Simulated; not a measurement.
Crystal: LaGe2.

```
La Ge
1.0
    -2.16049    2.16049    7.84055
     2.16049   -2.16049    7.84055
     2.16049    2.16049   -7.84055
La Ge
2 4
Direct
  0.50000 0.50000 0.00000
  0.25000 0.75000 0.50000
  0.91788 0.91788 0.00000
  0.83212 0.33212 0.50000
  0.08212 0.08212 0.00000
  0.66788 0.16788 0.50000
```

The cell comes from a database or a generator and needn't be the stable form of this composition.

| Quantity | Value |
| --- | --- |
| Program | unnamed code |
| Task | single point |
| Functional | PBE |
| Potentials or basis | built-in PAW |
| Cutoff | 420 eV (not typed: the program's choice for these potentials) |
| k mesh | 9 × 9 × 9 |
| Occupations | fermi-dirac, width 0.05 eV |
| Spin | no spin polarisation |

On this cell: pressure 0.0 GPa; largest force 0.069 eV/Å; band gap on the k mesh none (metal or under the smearing width).

The same run follows on a disturbed copy (atoms moved at random, drawn with an rms of 0.05 Å):

```
La Ge
1.0
    -2.16049    2.16049    7.84055
     2.16049   -2.16049    7.84055
     2.16049    2.16049   -7.84055
La Ge
2 4
Direct
  0.48595 0.49686 0.98459
  0.25202 0.75009 0.50198
  0.91313 0.91195 0.98929
  0.83114 0.33627 0.50396
  0.07833 0.08908 0.00246
  0.66843 0.17202 0.49640
```

Task: What changes?

Result: The energy (extrapolated to zero smearing) moves by +3.8 meV/atom; pressure 0.1 GPa; largest force 0.390 eV/Å; band gap on the k mesh none (metal or under the smearing width).

Forces on the atoms (eV/Å):
```
La   0.064  0.190  0.083
La   0.057 -0.099  0.015
Ge   0.243 -0.062  0.076
Ge  -0.248 -0.012  0.188
Ge  -0.077 -0.038  0.027
Ge  -0.039  0.022 -0.387
```

Stress tensor (GPa, compression positive):
```
 0.19  0.00  0.27
 0.00 -0.34  0.09
 0.27  0.09  0.50
```

Timing: of two timed runs behind this (PBE single point; inputs of 6 atoms), the shorter took 11 s of wall time and the longer 71 s, on 2 threads of Intel Xeon Platinum 8581C (Emerald Rapids). Launch command: `dft run input.yaml --threads 2 --pin off --max-ram 5120MiB --backend cpu --events-out ev --progress --plain --runs-dir out`. The hosts were shared with other jobs. The program was a development build.
